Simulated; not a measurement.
# TaS2: the cost of one run

Program: an electronic-structure code. Level of theory: DFT LDA+U (U_eff = 4 eV on Ta d, around-mean-field double counting), plane waves, PAW, no spin–orbit coupling unless a run says so. These are calculated values, not measurements.

## (1) Starting point

The structure is hexagonal, space group P6_3/mmc (No. 194). The conventional cell has a = 3.314 Å, b = 3.314 Å, c = 12.097 Å, α = 90.00°, β = 90.00°, γ = 120.00°. Ta (site symmetry -6m2) is surrounded by 6 S at 2.47 Å. S (site symmetry 3m) is surrounded by 3 Ta at 2.47 Å.

Structure file:

```cif
data_structure
_symmetry_space_group_name_H-M 'P 1'
_symmetry_Int_Tables_number 1
_cell_length_a 3.3140
_cell_length_b 3.3140
_cell_length_c 12.0970
_cell_angle_alpha 90.000
_cell_angle_beta 90.000
_cell_angle_gamma 120.000
_cell_volume 115.06
loop_
_atom_site_label
_atom_site_type_symbol
_atom_site_fract_x
_atom_site_fract_y
_atom_site_fract_z
_atom_site_occupancy
Ta1 Ta 0.00000 0.00000 0.25000 1
Ta2 Ta 0.00000 0.00000 0.75000 1
S1 S 0.33333 0.66667 0.12120 1
S2 S 0.66667 0.33333 0.62120 1
S3 S 0.33333 0.66667 0.37880 1
S4 S 0.66667 0.33333 0.87880 1
```

Magnetic order typed: ferromagnetic.

An earlier series on this cell reached its lowest free state from «from atoms, default search», perhaps among other starts (it ended without moments).

## (2) Random orbitals: single harmonics, second filling

input.yaml

```yaml
crystal:
  lattice:
    - [3.31400052, 0.0, 0.0]
    - [-1.65700026, 2.87000864, 0.0]
    - [0.0, 0.0, 12.09699905]
  atoms:
    - { symbol: Ta, position: [0.0, 0.0, 0.25], spin: 1.0 }
    - { symbol: Ta, position: [0.0, 0.0, 0.75], spin: 1.0 }
    - { symbol: S, position: [0.3333333333, 0.6666666667, 0.1212] }
    - { symbol: S, position: [0.6666666667, 0.3333333333, 0.6212] }
    - { symbol: S, position: [0.3333333333, 0.6666666667, 0.3788] }
    - { symbol: S, position: [0.6666666667, 0.3333333333, 0.8788] }
basis:
  ecutwfc: 420
  ecutrho_ratio: 4
kpoints:
  mp_grid: { grid: [7, 7, 2] }
hamiltonian:
  xc: lda
  hubbard:
    sites:
      - { site: 0, l: d, u_eff: 4.0, starting_ns: [{ spin: up, occupation_matrix: s0up }, { spin: down, occupation_matrix: s0down }] }
      - { site: 1, l: d, u_eff: 4.0, starting_ns: [{ spin: up, occupation_matrix: s1up }, { spin: down, occupation_matrix: s1down }] }
    double_counting: amf
    occupation_matrices:
      s0up:
        matrix:
          - [0.02, 0.0, 0.0, 0.0, 0.0]
          - [0.0, 0.02, 0.0, 0.0, 0.0]
          - [0.0, 0.0, 0.02, 0.0, 0.0]
          - [0.0, 0.0, 0.0, 0.02, 0.0]
          - [0.0, 0.0, 0.0, 0.0, 0.97]
      s0down:
        matrix:
          - [0.02, 0.0, 0.0, 0.0, 0.0]
          - [0.0, 0.02, 0.0, 0.0, 0.0]
          - [0.0, 0.0, 0.02, 0.0, 0.0]
          - [0.0, 0.0, 0.0, 0.02, 0.0]
          - [0.0, 0.0, 0.0, 0.0, 0.02]
      s1up:
        matrix:
          - [0.02, 0.0, 0.0, 0.0, 0.0]
          - [0.0, 0.02, 0.0, 0.0, 0.0]
          - [0.0, 0.0, 0.02, 0.0, 0.0]
          - [0.0, 0.0, 0.0, 0.02, 0.0]
          - [0.0, 0.0, 0.0, 0.0, 0.97]
      s1down:
        matrix:
          - [0.02, 0.0, 0.0, 0.0, 0.0]
          - [0.0, 0.02, 0.0, 0.0, 0.0]
          - [0.0, 0.0, 0.02, 0.0, 0.0]
          - [0.0, 0.0, 0.0, 0.02, 0.0]
          - [0.0, 0.0, 0.0, 0.0, 0.02]
    ns_hold: { iters: 5 }
scf:
  occupations: { method: gaussian, width: 0.05 }
  lower_state_search: "off"
  max_iter: 150
output:
  forces: true
  stress: true
  eigenvalues: true
  populations: true
  hubbard: { sites: [{ site: 0, l: d }, { site: 1, l: d }] }
magnetization:
  spin_polarized: true
```

The typed matrices put 0.97 on the chosen orbitals and 0.02 on the others, and are held for 5 cycles.

Run with:

```sh
> dft run input.yaml --threads 4 --pin off --max-ram 6144MiB --backend cpu --events-out ev --progress --plain --runs-dir out
```

Q: Estimate wall time and peak memory on 4 threads of Intel Xeon Platinum 8488C (Sapphire Rapids), shared host.

About 6 s, with a peak of 0.67 GiB.
